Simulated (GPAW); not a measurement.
Runs of GPAW 26.7.0 on TaN. It takes space group P6_3/mmc (No. 194, hexagonal). The conventional cell has a = 2.922 Å, b = 2.922 Å, c = 5.917 Å, α = 90.00°, β = 90.00°, γ = 120.00°. Around Ta (site symmetry -3m) lie 6 N at 2.24 Å. N (site symmetry -6m2) has 6 Ta at 2.24 Å as nearest neighbours. The cell comes from a database or a generator and needn't be the stable form of this composition.

```csv
task,level,potentials or basis,spin,cell,k mesh,band path,band points,spin axis theta (degrees),spin axis phi (degrees),optimizer,gap on the mesh (eV),pressure (GPa)
band structure,r2SCAN,"GPAW PAW data sets (gpaw-data 1.2.1), pw","SOC, no magnetisation",as given,7 × 7 × 4,"GMKGALHA,LM,KH",100,90,0,-,-,-5.4
band structure,PBE,"GPAW PAW data sets (gpaw-data 1.2.1), pw",off,as given,10 × 10 × 5,"GMKGALHA,LM,KH",60,-,-,-,-,-1.2
band structure,r2SCAN,"GPAW PAW data sets (gpaw-data 1.2.1), pw",off,as given,7 × 7 × 4,"GMKGALHA,LM,KH",100,-,-,-,-,-5.4
band structure,PBE,"GPAW PAW data sets (gpaw-data 1.2.1), pw","SOC, no magnetisation",as given,7 × 7 × 4,"GMKGALHA,LM,KH",60,54.7,45,-,-,(a)
band structure,LDA,"the program's PAW data sets (release 1.2.1) made for this functional, pw",off,as given,10 × 10 × 5,"GMKGALHA,LM,KH",60,-,-,-,-,-18.4
relaxation of cell and atoms,LDA,"the program's PAW data sets (release 1.2.1) made for this functional, pw",off,relaxed,7 × 7 × 4,-,-,-,-,BFGS,none,-0.2
relaxation of cell and atoms,LDA,"the program's PAW data sets (release 1.2.1) made for this functional, pw",off,relaxed to 2 GPa,7 × 7 × 4,-,-,-,-,BFGS,none,1.8
```

Alike in all rows: cutoff (eV) 800; smearing fermi-dirac 0.05 eV.

Problem. Fill in the values left out.

Solution. (a) -1.3.

Caveats: spin-orbit coupling is left out, which moves the levels of the heavy elements (some runs); spin-orbit coupling was added after a scalar SCF, so levels and gaps hold it while energy, forces, pressure and moments don't (some runs); this program's spin-orbit splittings come out too wide for heavy elements (some runs); the PAW data sets were made with another functional, which shifts forces and pressure a little (some runs); the real-space grid changes only in steps as the cell moves (some runs); so large a pressure means that the cell lies far from this level's equilibrium, or that cutoff or potentials fall short (some runs).

A k mesh can miss the band edges, and rows without SOC leave out spin-orbit coupling on Ta.

A gap of «none» marks a metal or a gap under the smearing width.

Wall times with 4 atoms in the input: PBE band structure (2 runs), 72 s to 1.7 min each; LDA band structure, 1.7 min; LDA cell relaxation (2 runs), 3.2 to 3.3 min each; r2SCAN band structure (2 runs), 4.2 min each. They ran on one thread of Arm Neoverse V1 or Arm Neoverse V2. The times give a sense of scale, and aren't a controlled comparison. The hosts were shared with other jobs, which can slow a run.
